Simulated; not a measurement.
The system is MoPt.

```
CELL_PARAMETERS angstrom
2.82147 0.00000 0.00000
-1.41074 2.44347 0.00000
0.00000 0.00000 4.52709
ATOMIC_POSITIONS crystal
Pt 0.33333 0.66667 0.50000
Mo 0.66667 0.33333 0.00000
```

The cell comes from a database or a generator and needn't be the stable form of this composition.

| Property | Result |
| --- | --- |
| Program | unnamed code |
| Task | relaxation of cell and atoms |
| Functional | PBE0 |
| Potentials or basis | built-in PAW |
| Cutoff | 420 eV (not typed: the program's choice for these potentials) |
| k mesh | 6 × 6 × 3 |
| Occupations | fermi-dirac, width 0.05 eV |
| Spin | no spin polarisation |

At the start: volume 15.61 Å³/atom.

Task: Where does the relaxation end?

Result: It ends after 5 steps and the volume is 15.05 Å³/atom (-3.6 %); space group P-6m2 (No. 187, to 0.05 Å).

Step by step:
| step | energy change (eV) | largest force (eV/Å) | volume (Å³) |
| --- | --- | --- | --- |
| 1 | 0.0000 | 0.0000 | 31.21 |
| 2 | -0.0387 | 0.0000 | 30.26 |
| 3 | -0.0399 | 0.0000 | 30.09 |
| 4 | -0.0399 | 0.0000 | 30.09 |
| 5 | -0.0394 | 0.0000 | 30.09 |

Final structure:
```
Pt Mo
1.0
     2.78163    0.00000    0.00000
    -1.39081    2.40896    0.00000
     0.00000    0.00000    4.49051
Pt Mo
1 1
Direct
  0.33333 0.66667 0.50000
  0.66667 0.33333 0.00000
```

Caveat: the k mesh is coarse (spacing up to 0.46 Å⁻¹), so the values aren't converged, least of all with exact exchange; the plane-wave basis is chosen anew once the cell has moved, so the energies of steps on either side of that aren't comparable; the PAW data sets come from PBE, with cores solved anew for the run's functional, which leaves a small shift of forces and pressure.

Time and hardware: the PBE0 cell relaxation behind this (2 atoms in its input) took 50 s of wall time on one NVIDIA H100 GPU, with 2 threads of AMD EPYC 7R13 (Zen 3). The host was shared with other jobs. The program was a development build.
